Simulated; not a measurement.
# SbAs: a single-point run

Wanted: a converged single-point run for SbAs, and a check of what comes out. The structure is shown as the input types it.

Computed with an electronic-structure code (density functional or hybrid calculation with the settings of its input, plane waves (as first typed), unless a step's input says otherwise).

4 further runs of the same task are left out: 1 for a known fault of the program, 3 that didn't finish.

### Step 1. The system as given

The structure is trigonal, space group R-3m (No. 166). Conventional cell: a = 4.086 Å, b = 4.086 Å, c = 10.150 Å, α = 90.00°, β = 90.00°, γ = 120.00°. Sb (site symmetry -3m) is surrounded by 6 As at 2.90 Å. As (site symmetry -3m) is surrounded by 6 Sb at 2.90 Å.

Coordinates:

```
CELL_PARAMETERS angstrom
2.04309 1.17958 3.38331
-2.04309 1.17958 3.38331
0.00000 -2.35916 3.38331
ATOMIC_POSITIONS crystal
Sb 0.50000 0.50000 0.50000
As 0.00000 0.00000 0.00000
```

### Step 2. The calculation

input.yaml

```yaml
crystal:
  lattice:
    - [2.0430915074, 1.1795794318, 3.3833100908]
    - [-2.0430915074, 1.1795794318, 3.3833100908]
    - [0.0, -2.3591588635, 3.3833100909]
  atoms:
    - { symbol: Sb, position: [0.5, 0.5, 0.5] }
    - { symbol: As, position: [0.0, 0.0, 0.0] }
kpoints:
  mp_grid: { grid: [6, 6, 6] }
hamiltonian:
  xc: pbe
scf:
  occupations: { method: fermi_dirac, width: 0.02 }
  n_extra_bands: 4
  convergence: { dr2_threshold: 1.0 }
  max_iter: 60
output:
  forces: true
  stress: true
  eigenvalues: true
```

Launch:

```console
$ dft run input.yaml --threads 4 --pin off --max-ram 3686MiB --backend cpu --events-out ev --progress --plain --runs-dir out
```

**Question.** How will this run end, and is anything wrong with its input?

This run ends as converged, with warnings (force scf threshold loose, stress scf threshold loose). Its log warns: «scf.convergence.dr2_threshold = 1e0 eV is looser than this run's default, which is 1e-7 eV or tighter. The error in the forces grows as the threshold's square root ...»

The threshold asked is loose, but the program put off the close and ended at dr2 = 1.3e-9, so little accuracy was lost here.

Run again and compare: delete scf.convergence.dr2_threshold (the default then holds).

Of two timed runs behind this (inputs of 2 atoms), the shorter took 0.5 s of wall time and the longer 0.72 s, on 4 threads (processor not recorded). Of these: PBE single point, 0.72 s. The program was a development build.
